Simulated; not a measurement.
AlN: equation of state with exchange-only PBE

The system is AlN.

```
CELL_PARAMETERS angstrom
3.11300 0.00000 0.00000
-1.55650 2.69594 0.00000
0.00000 0.00000 4.98100
ATOMIC_POSITIONS crystal
Al 0.66667 0.33333 0.50000
Al 0.33333 0.66667 0.00000
N 0.66667 0.33333 0.88000
N 0.33333 0.66667 0.38000
```

```yaml
Program: an electronic-structure code
Task: equation of state
Functional: exchange-only PBE
Potentials_or_basis: built-in PAW
Cutoff: 420 eV
Density_cutoff: 1680 eV
k_mesh: 10 × 10 × 6
Occupations: fermi-dirac, width 0.05 eV
Spin: no spin polarisation
```

```yaml
Equilibrium_volume: "11.46 Å³/atom (rough: see the caveat)"
Bulk_modulus_at_fixed_shape_and_positions: 161 GPa (rough)
```

Energy against volume, from the lowest point:
```csv
volume (Å³/atom),energy (meV/atom)
9.824,143.81
10.033,103.96
10.242,71.25
10.451,45.05
10.660,24.77
10.869,9.93
11.078,0.00
```

All runs of the series together: 6.4 s on 2 threads of Intel(R) Xeon(R) 6975P-C (Granite Rapids), with other jobs on the host.

Caveat: the potentials were made for another functional, which shifts forces and pressure; the minimum lies near or beyond the end of the volumes run; the cell was scaled at fixed shape and fractional positions, which overstates the stiffness of a crystal with free parameters, most of all of layers and chains.
